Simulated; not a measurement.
Crystal: Ti2Co.

```
CELL_PARAMETERS angstrom
0.00000 3.36500 3.36500
3.36500 0.00000 3.36500
3.36500 3.36500 0.00000
ATOMIC_POSITIONS crystal
Co 0.75000 0.75000 0.75000
Co 0.50000 0.50000 0.50000
Ti 0.12500 0.62500 0.12500
Ti 0.12500 0.12500 0.62500
Ti 0.62500 0.12500 0.12500
Ti 0.12500 0.12500 0.12500
```

| Property | Result |
| --- | --- |
| Program | unnamed code |
| Task | relaxation of cell and atoms |
| Functional | r2SCAN |
| Potentials or basis | built-in PAW |
| Cutoff | 500 eV (not typed: the program's choice for these potentials) |
| k mesh | 7 × 7 × 7 |
| Occupations | fermi-dirac, width 0.05 eV |
| Spin | collinear spin, ferromagnetic start |
| Starting moments | [2.0, 2.0, 1.0, 1.0, 1.0, 1.0] μB |

At the start: volume 12.70 Å³/atom.

Q: How do energy, volume and symmetry change on relaxing?

A: It ends after 6 steps and the volume is 15.10 Å³/atom (+18.9 %); space group Fd-3m (No. 227, to 0.05 Å); moment 4.89 μB per cell.

Step by step:
| step | energy change (eV) | largest force (eV/Å) | volume (Å³) |
| --- | --- | --- | --- |
| 1 | 0.0000 | 0.0000 | 76.21 |
| 2 | -0.7844 | 0.0000 | 84.31 |
| 3 | -0.9279 | 0.0000 | 89.30 |
| 4 | -0.9331 | 0.0000 | 90.48 |
| 5 | -0.9331 | 0.0000 | 90.61 |
| 6 | -0.9473 | 0.0000 | 90.61 |

Final structure:
```yaml
crystal:
  lattice:
    - [0.00000, 3.56497, 3.56497]
    - [3.56497, 0.00000, 3.56497]
    - [3.56497, 3.56497, 0.00000]
  atoms:
    - { symbol: Co, position: [0.75000, 0.75000, 0.75000] }
    - { symbol: Co, position: [0.50000, 0.50000, 0.50000] }
    - { symbol: Ti, position: [0.12500, 0.62500, 0.12500] }
    - { symbol: Ti, position: [0.12500, 0.12500, 0.62500] }
    - { symbol: Ti, position: [0.62500, 0.12500, 0.12500] }
    - { symbol: Ti, position: [0.12500, 0.12500, 0.12500] }
```

Caveat: the magnetic or orbital state may not be the lowest; the volume moved by over 15 %; the plane-wave basis is chosen anew once the cell has moved, so the energies of steps on either side of that aren't comparable; the PAW data sets come from PBE, with cores solved anew for the run's functional, which leaves a small shift of forces and pressure.

A run of the r2SCAN cell relaxation behind this (6 atoms in its input) took 1.9 min (wall time) on 2 threads of Arm Neoverse V2, with a peak memory of 0.82 GiB. The command was `dft run input.yaml --threads 2 --pin off --max-ram 5632MiB --backend cpu --events-out ev --progress --plain --runs-dir out`. The host was shared, and the program was a development build.
